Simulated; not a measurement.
# LaP2Ru2 (I4/mmm): further runs, part 3 of 3

### Step 7. Relaxation of cell and atoms, r2SCAN+U

The input, input.yaml:

```yaml
crystal:
  lattice:
    - [-2.0127148974, 2.0127148974, 5.4756243684]
    - [2.0127148974, -2.0127148974, 5.4756243684]
    - [2.0127148974, 2.0127148974, -5.4756243684]
  atoms:
    - { symbol: La, position: [0.0, 0.0, 0.0] }
    - { symbol: Ru, position: [0.25, 0.75, 0.5] }
    - { symbol: Ru, position: [0.75, 0.25, 0.5] }
    - { symbol: P, position: [0.35491024, 0.35491024, 0.0] }
    - { symbol: P, position: [0.64508976, 0.64508976, 0.0] }
hamiltonian:
  xc: r2scan
  pseudopotentials: { kind: paw }
  hubbard:
    sites:
      - { species: La, l: f, u_eff: 8.0 }
      - { species: Ru, l: d, u_eff: 8.0 }
kpoints:
  mp_grid: { grid: [9, 9, 9] }
scf:
  occupations: { method: fermi_dirac, width: 0.05 }
output:
  forces: true
  stress: true
  eigenvalues: true
relax:
  f_tol: 0.01
  max_steps: 40
  cell: { stress_tol: 0.05 }
```

Potentials or basis: built-in PAW.

The run is started by

```
$ dft run input.yaml --threads 2 --pin off --max-ram 5632MiB --backend cpu --events-out ev --progress --plain --runs-dir out
```

What it wrote:

```text
Warning: RAYON_NUM_THREADS=2 ignored (pool sized by the plan → 2); use --threads N
basis.fft_grid_basis auto: the FFT boxes are laid along the combinations [[1, 0, 1], [0, 1, 1], [0, 0, 1]] of the cell's own vectors, 4.025, 4.025 and 6.171 Å long. The dense box has 30×30×48 points. Along the cell's own vectors, as sized, it would have 48×48×48, 2.56 times as many. Of the 16 symmetry operations that the crystal satisfies within crystal.symmetry.tolerance (time reversal apart; of a slab, those that keep its plane) the dense box along the cell's own vectors carries 16, and the one as laid loses 12 of those. basis.fft_grid_basis: typed keeps the cell's own vectors: state it where this run's energies or levels are differenced outside the engine with another run's, or held beside a run that keeps those vectors.
La: projections on atomic orbitals take those of the free atom [Kr 4d10] 4f0 5s2 5p6 5d1 6s2, of charge +0.00 (hamiltonian.pseudopotentials.projection_atoms); the dataset's partial waves leave at most 1.9e-5 of an orbital's norm unspanned inside its sphere
Ru: projections on atomic orbitals take those of the free atom [Ar 3d10] 4s2 4p6 4d7 5s1, of charge +0.00 (hamiltonian.pseudopotentials.projection_atoms); the dataset's partial waves leave at most 8.1e-6 of an orbital's norm unspanned inside its sphere
P: projections on atomic orbitals take those of the free atom [Ne] 3s2 3p3, of charge +0.00 (hamiltonian.pseudopotentials.projection_atoms); the dataset's partial waves leave at most 1.0e-7 of an orbital's norm unspanned inside its sphere
Engine: dft, aarch64-unknown-linux-gnu
Pseudopotentials: kind: paw
Pseudopotential: La, paw, valence charge 11, recommended cutoff 500 eV (meta_gga), La.paw
Pseudopotential: Ru, paw, valence charge 16, recommended cutoff 500 eV (meta_gga), Ru.paw
Pseudopotential: P, paw, valence charge 5, recommended cutoff 500 eV (meta_gga), P.paw
Functional definition: r2SCAN
  parameter k0 = 0.174
  parameter k1 = 0.065
  parameter a1 = 4.9479
  exchange = r2scan_x(k0 = k0, k1 = k1, a1 = a1)
  correlation = r2scan_c
Crystal: 5 atoms, lattice volume = 88.727 Å³
Basis set: ecut = 500 eV, 2291 PW (Γ), FFT grids on a1+a3, a2+a3, a3, exchange–correlation on 120×120×192 points (64 copies of the dense FFT grid, shifted against one another)
Bands: 32, of which v1, the nominal top of the filled ones, is band 27 counted from 1 (26 counted from 0)
Symmetry: 16 space group operations
Space group: I4/mmm (ITA 139), of the structure as read, at distance tolerance 4.5e-5 Å
k-points: 75 of 729
Non-local potential: La, projectors of the file, l = 0: 3, l = 1: 2, l = 2: 2, l = 3: 3
Non-local potential: Ru, projectors of the file, l = 0: 3, l = 1: 2, l = 2: 2, l = 3: 1
Non-local potential: P, projectors of the file, l = 0: 2, l = 1: 2, l = 2: 2
PAW form: soft (Blöchl's): semilocal exchange-correlation on the pseudo side does not see the compensation charge
PAW frozen core: La, regenerated for the run's functional (the file was generated under x = pbe(κ = 0.804, μ = 0.2195149727645171), c = pbe(β = 0.06672455060314922))
PAW frozen core: Ru, regenerated for the run's functional (the file was generated under x = pbe(κ = 0.804, μ = 0.2195149727645171), c = pbe(β = 0.06672455060314922))
PAW frozen core: P, regenerated for the run's functional (the file was generated under x = pbe(κ = 0.804, μ = 0.2195149727645171), c = pbe(β = 0.06672455060314922))
PAW one-centre angular grid: La, 974 points (default); XC on 160 Gauss nodes
PAW one-centre angular grid: Ru, 590 points (default); XC on 160 Gauss nodes
PAW one-centre angular grid: P, 302 points (default); XC on 160 Gauss nodes
Initial density: superposition of atomic densities (chi_scale 0.1, normalization cell, long waves kept (reshape's long-wave potential 0.00 eV rms))
Initial wavefunctions: pseudopotential atomic-orbital guess
Functional: x = r2scan, c = r2scan; τ floored in thin density (d = 2e-4 eV/Å³)
[... 60 lines left out ...]
SCF iter   6: F=-19555.766715 eV  HF=-19555.766715 eV  |F-HF|=1.82e-11  |Δ(HF+E_count)|=  1.93e-10  Δρ=1.45e-7  dr2=1.04e-11  dr2_τ=6.79e-13  ethr=1.00e-12  ⟨swp⟩=8.6  Hψ=11095  notcnv=0
SCF 5 converged in 6 iterations: F = -19555.766715 eV  dr2 = 1.04e-11
relax step   5: F+E_penalty+E_count = -19555.76671462 eV  Δ(F+E_penalty+E_count) = -4.984e-4 eV  max|allowed force component| = 2.442e-3 eV/Å  Δτ_max = 0.0000 Å  P = -0.009 GPa  Ω = 89.599 Å³  stress off target by 3.19e-2 GPa  SCF on the basis re-selected at this cell (its energy is not comparable with the rows above)  (6 SCF iters)
basis re-selected at this cell: Δ(F+E_penalty+E_count) = -4.984e-4 eV, ΔP = +0.003 GPa vs the last step (what re-selecting the basis moved, of the pressure what is left beyond the Pulay correction that the steps carried, after the strain that the cell walked since its last selection, with what the two solves' SCF thresholds leave and, on support functions, any second-order correction that the steps lacked; it is no measure of the basis error at this ecutwfc). The dense FFT grid was sized anew with the basis: this SCF ran on 30×30×45 points, the steps before it on 30×30×48, so part of this shift can come from that change (see relax.cell in the input reference). This SCF's stress stands 3.19e-2 GPa from its target on what of the cell is left free (relax.cell.stress_tol is 5.00e-2 GPa) and its largest allowed force component is 2.44e-3 eV/Å (relax.f_tol is 1.00e-2 eV/Å): within both
SCF converged after 6 iterations
Free energy (F): -19555.766715 eV
Harris-Foulkes:  -19555.766715 eV  (|F-HF|=1.82e-11)
Internal energy: -19555.749574 eV  (E = F + TS)
E sigma→0 (E₀):  -19555.758144 eV
Entropy (-TS):   -0.017141 eV (-3.428 meV/atom)
Fermi energy:    15.026811 eV
--- Per-component energies (eV) ---
  E_band       = -325.231593
  E_kinetic    = 1382.022672
  E_local      = -4893.826853  (includes V_loc(G=0)·N_el)
  E_nonlocal   = 849.979604
  E_hartree    = 1847.512181
  E_xc         = -623.540518
  E_vxc        = -833.966067  (∫ρ·V_xc dr)
  E_hubbard    = 13.153699  (on-site DFT+U / exact-exchange correction)
  E_vhub       = -36.030007  (the Hubbard potential's part of the band-sum identity)
  E_paw        = -13550.327808  (= ΣΔE_a)
  E_vpaw       = -541.025879  (= ΣTr[D̂ρ^β])
  E_aug_tail   = 0.000161  (compensation charges beyond the density's cutoff)
  E_vtau       = 52.590441  (kinetic-family band-sum trace: ∫τ·v_τ [+ j·A + Jᵃ·Aᵃ] dr)
  E_ewald      = -4579.987628
  E_core_change = -0.735083  (= ΣΔE_core)
  E_smearing   = -0.017141  (= −TS)
  E_closure    = 0.000000  (closes the sum)
  Σ components = -19555.766715   (vs F -19555.766715, Δ=0.00e0)
--- Forces (eV/Å), atoms counted from 1 ---
  atom   1  La    -0.00000000     0.00000000     0.00000000
  atom   2  Ru     0.00000000     0.00000000     0.00000000
  atom   3  Ru     0.00000000     0.00000000     0.00000000
  atom   4  P      0.00000000    -0.00000000    -0.00244159
  atom   5  P      0.00000000    -0.00000000     0.00244159
  max |Σ_I F_I| component: 9.63e-17 eV/Å
--- Stress (GPa, compression-positive) ---
        0.001946       0.000000       0.000000
        0.000000       0.001946      -0.000000
        0.000000       0.000000      -0.031874
  P = ⅓ Tr σ = -0.0093 GPa (-0.093 kbar)
--- Band table (eV; the first three rows and the last of 75) ---
  k-point 0: bands = ["-57.9794", "-57.9170", "-27.6763", "-27.6763", "-27.3669", "-27.3669", "-27.0266", "-26.9414", "-19.4706", "-2.6899", "-2.5607", "-2.5607", "2.1011", "3.0126", "7.8290", "8.6531", "8.6531", "9.9787", "10.8855", "10.8855", "10.9499", "12.4306", "13.0337", "13.3662", "13.7181", "13.7181", "14.5501", "17.2166", "17.7253", "17.7253", "18.5015", "18.6979"]
  k-point 1: bands = ["-57.9750", "-57.9198", "-27.6831", "-27.6375", "-27.4111", "-27.3628", "-27.0220", "-26.9462", "-19.4648", "-2.6828", "-2.6292", "-2.5974", "2.3052", "3.0917", "8.0328", "8.5451", "8.8429", "9.5616", "10.7036", "11.1058", "11.3693", "12.2264", "12.6842", "13.3498", "13.4028", "13.5628", "14.6421", "16.4013", "17.0737", "18.0796", "18.7977", "18.9819"]
  k-point 2: bands = ["-57.9643", "-57.9277", "-27.6998", "-27.5373", "-27.5212", "-27.3524", "-27.0093", "-26.9581", "-19.4506", "-2.7643", "-2.6884", "-2.6622", "2.7377", "3.2976", "8.0302", "9.0013", "9.2303", "9.3348", "10.0653", "11.4008", "11.8097", "11.9058", "12.0387", "12.7353", "12.9623", "13.1934", "14.8294", "15.7325", "16.9727", "18.0406", "18.7493", "18.8448"]
  k-point 74: bands = ["-57.9768", "-57.9191", "-27.6684", "-27.6668", "-27.3781", "-27.3766", "-27.0250", "-26.9427", "-19.4606", "-2.7760", "-2.5979", "-2.5351", "2.6095", "2.8508", "8.0487", "8.4232", "8.5041", "9.4709", "10.6770", "10.7032", "11.0511", "11.7259", "12.8541", "13.8275", "14.3381", "15.2410", "16.1218", "16.4851", "17.1070", "17.9113", "18.1198", "18.4733"]
Occupation matrices written to <dir>
--- Relaxed structure (4 steps of the walk, 4 accepted, 1 SCFs on fresh bases) ---
  F+E_penalty+E_count = -19555.76671462 eV   max|allowed force component| = 2.442e-3 eV/Å   (the final SCF, on the basis selected at the relaxed cell)
  cell:  # Å, volume = 89.5991 Å³
    - [-2.036582135115051, 2.036582135115051, 5.400574928489498]
    - [2.036582135115051, -2.036582135115051, 5.400574928489498]
    - [2.036582135115051, 2.036582135115051, -5.400574928489498]
  atoms:
    - { symbol: La, position: [2.751975532631282e-35, -1.3711160211942734e-33, -1.2908370785640843e-33] }
    - { symbol: Ru, position: [0.25, 0.7499999999999999, 0.49999999999999994] }
    - { symbol: Ru, position: [0.7499999999999999, 0.25, 0.49999999999999994] }
    - { symbol: P, position: [0.351378582999576, 0.351378582999576, 1.6877306186965058e-33] }
    - { symbol: P, position: [0.648621417000424, 0.648621417000424, 1.7163160521048602e-33] }
```

It took 98 s on 2 threads of Arm Neoverse V1, shared host; peak memory 0.98 GiB.

What came out:

```yaml
Free_energy: -19555.7667 eV
Relaxed_volume: 17.92 Å³/atom
Relaxed_cell: a = 6.121 Å, b = 6.121 Å, c = 6.121 Å, α = 141.13°, β = 141.13°, γ = 56.14°
Space_group_after_relaxing_to_0.05_Å: I4/mmm (No. 139)
Energy_gained_by_relaxing: 9.7 meV/atom
Ionic_steps: 5
Pressure_after_relaxing: 0.0 GPa
Band_gap_on_the_k_mesh: none (metal or under the smearing width)
```

Forces in eV/Å, atoms in the order of the input:
```
La   0.000  0.000  0.000
Ru   0.000  0.000  0.000
Ru   0.000  0.000  0.000
P    0.000  0.000 -0.002
P    0.000  0.000  0.002
```

The path:
| step | energy change (eV) | largest force (eV/Å) | volume (Å³) |
| --- | --- | --- | --- |
| 1 | 0.0000 | 0.6769 | 88.73 |
| 2 | -0.0211 | 0.3754 | 91.35 |
| 3 | -0.0481 | 0.0304 | 89.55 |
| 4 | -0.0482 | 0.0024 | 89.60 |
| 5 | -0.0487 | 0.0024 | 89.60 |

Final structure:
```
La Ru P
1.0
    -2.03658    2.03658    5.40057
     2.03658   -2.03658    5.40057
     2.03658    2.03658   -5.40057
La Ru P
1 2 2
Direct
  0.00000 0.00000 0.00000
  0.25000 0.75000 0.50000
  0.75000 0.25000 0.50000
  0.35138 0.35138 0.00000
  0.64862 0.64862 0.00000
```

Levels at points of the mesh, in eV from the Fermi level:
| k point | band 25 | band 26 | band 27 | band 28 | band 29 | band 30 |
| --- | --- | --- | --- | --- | --- | --- |
| (0.00, 0.00, 0.00) | -1.31 | -1.31 | -0.48 | 2.19 | 2.70 | 2.70 |

Eigenvalues of the final occupation matrices:
```
  site  spin  trace                         eigenvalues
site 1     1   0.03  0.00 0.00 0.00 0.00 0.00 0.00 0.01
site 2     1   3.88            0.56 0.81 0.83 0.84 0.84
site 3     1   3.88            0.56 0.81 0.83 0.84 0.84
```

Caveat: the magnetic or orbital state may not be the lowest; the plane-wave basis is chosen anew once the cell has moved, so the energies of steps on either side of that aren't comparable; U without spin polarisation on a metal has little footing; the PAW data sets come from PBE, with cores solved anew for the run's functional, which leaves a small shift of forces and pressure; the U is typed as a test and isn't derived for this compound.

### Step 8. Summary

| U | gap on the mesh (eV) | pressure (GPa) | relaxed volume (Å³/atom) |
| --- | --- | --- | --- |
| La f U = 2 eV, Ru d U = 2 eV | none | 0.0 | 17.80 |
| La f U = 3 eV, Ru d U = 3 eV | none | 0.0 | 17.81 |
| La f U = 4 eV, Ru d U = 4 eV | none | 0.0 | 17.83 |
| La f U = 5 eV, Ru d U = 5 eV | none | 0.0 | 17.84 |
| La f U = 6 eV, Ru d U = 6 eV | none | 0.0 | 17.86 |
| La f U = 8 eV, Ru d U = 8 eV | none | 0.0 | 17.92 |

Alike in all rows: task relaxation of cell and atoms; level r2SCAN+U; potentials or basis built-in PAW; no spin polarisation; cell relaxed; k mesh 9 × 9 × 9; cutoff (eV) 500; smearing fermi-dirac 0.05 eV.

Caveats: the magnetic or orbital state may not be the lowest; the plane-wave basis is chosen anew once the cell has moved, so the energies of steps on either side of that aren't comparable; U without spin polarisation on a metal has little footing; the PAW data sets come from PBE, with cores solved anew for the run's functional, which leaves a small shift of forces and pressure; the U is typed as a test and isn't derived for this compound.

Total energies depend on the potentials used, so only differences within one code and one set of settings carry meaning.
